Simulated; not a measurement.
Gd2CCl2:

```
CELL_PARAMETERS angstrom
3.76330 0.00000 0.00000
-1.88165 3.25911 0.00000
0.00000 0.00000 9.45930
ATOMIC_POSITIONS crystal
Gd 0.66667 0.33333 0.64525
Gd 0.33333 0.66667 0.35475
Cl 0.66667 0.33333 0.16570
Cl 0.33333 0.66667 0.83430
C 0.00000 0.00000 0.50000
```

```yaml
Program: an electronic-structure code
Task: relaxation of cell and atoms
Functional: PBEsol
Potentials_or_basis: built-in PAW
Cutoff: "420 eV (not typed: the program's choice for these potentials)"
k_mesh: 8 × 8 × 3
Occupations: fermi-dirac, width 0.05 eV
Spin: collinear spin, ferromagnetic start
Starting_moments: "[7.0, 7.0, 0.0, 0.0, 0.0] μB"
```

At the start: volume 23.20 Å³/atom.

How do energy, volume and symmetry change on relaxing?

It ends after 8 steps and the volume is 23.06 Å³/atom (-0.6 %); space group P-3m1 (No. 164, to 0.05 Å); moment 14.00 μB per cell.

The path:
```
step  energy change (eV)  largest force (eV/Å)  volume (Å³)
   1              0.0000                0.4736       116.02
   2             -0.0533                0.1892       112.21
   3             -0.0576                0.0676       114.09
   4             -0.0584                0.0004       114.10
   5             -0.0585                0.0106       114.38
   6             -0.0584                0.0087       115.09
   7             -0.0583                0.0018       115.31
   8             -0.0582                0.0019       115.31
```

Final structure:
```yaml
crystal:
  lattice:
    - [3.72002, 0.00000, 0.00000]
    - [-1.86001, 3.22163, 0.00000]
    - [0.00000, 0.00000, 9.62173]
  atoms:
    - { symbol: Gd, position: [0.66667, 0.33333, 0.64154] }
    - { symbol: Gd, position: [0.33333, 0.66667, 0.35846] }
    - { symbol: Cl, position: [0.66667, 0.33333, 0.17849] }
    - { symbol: Cl, position: [0.33333, 0.66667, 0.82151] }
    - { symbol: C, position: [0.00000, 0.00000, 0.50000] }
```

Caveat: the plane-wave basis is chosen anew once the cell has moved, so the energies of steps on either side of that aren't comparable; this functional lacks dispersion, which binds the layers, so the pressure and a relaxed spacing across them are unreliable; without U or exact exchange the f levels are misplaced, which can shift volumes; the PAW data sets come from PBE, with cores solved anew for the run's functional, which leaves a small shift of forces and pressure.

Time and hardware: the PBEsol cell relaxation behind this (5 atoms in its input) took 76 s on 2 threads of Arm Neoverse V2, with a peak memory of 0.53 GiB. Launch command: `dft run input.yaml --threads 2 --pin off --max-ram 5632MiB --backend cpu --events-out ev --progress --plain --runs-dir out`. The host was shared, so the time is rough. The program was a development build.
